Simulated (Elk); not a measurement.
An Elk run on Hg with settings drawn from a wide range, so not all are converged; totals and levels move with the basis, and no second program has checked them. All numbers below come from DFT, PBE, all-electron APW+lo, Dirac cores, scalar-relativistic bands in Elk 11.2.3 with local patches. Elk's input is in atomic units.

Command: `OMP_NUM_THREADS=1 elk` The run took 36 s on 1 thread of Arm Neoverse N1 (shared host), peak memory 0.06 GiB.

```
tasks
  0
  110
  115

xctype
  20

rgkmax
  7.5

gmaxvr
  14

lmaxapw
  8

lmaxo
  8

lmaxi
  3

nrmtscf
  2

nempty
  12

epspot
  1e-05

epsengy
  1e-05

maxscl
  60

swidth
  0.002

stype
  0

lradstp
  2

mixtype
  3

hmaxvr
  6

nxoapwlo
  1

tforce
  .true.

sppath
  './'

avec
  -3.91115671151 3.91115671151 3.40577402592
  3.91115671151 -3.91115671151 3.40577402592
  3.91115671151 3.91115671151 -3.40577402592

atoms
  1
  'Hg.in'
  1
  0.000000000000 0.000000000000 0.000000000000   0.000 0.000 0.000

ngridk
  8 8 8
```

Muffin-tin radii in the species files: Hg 2.38 bohr.

The cell is the one relaxed in the Materials Project (mp-569289), not relaxed further here; entries there can be hypothetical.

No spin–orbit coupling, which matters for the heavy atoms here.

Question: What does the run give?

Answer: It converged; total energy -19661.8183 Ha, charge error 0.0008 e; sphere charges Hg 77.83 e; gap none; Hg core levels 1s 83046.2, 2s 14703.6, 2p1/2 14104.5, 2p3/2 12156.4, 3s 3486.3, 3p1/2 3217.1, 3p3/2 2785.6, 3d3/2 2341.0, 3d5/2 2248.6, 4s 763.9, 4p1/2 648.6, 4p3/2 544.4, 4d3/2 356.2, 4d5/2 336.7, 4f5/2 94.6, 4f7/2 90.4, 5s 114.2 eV below the Fermi level; 17 SCF iterations.
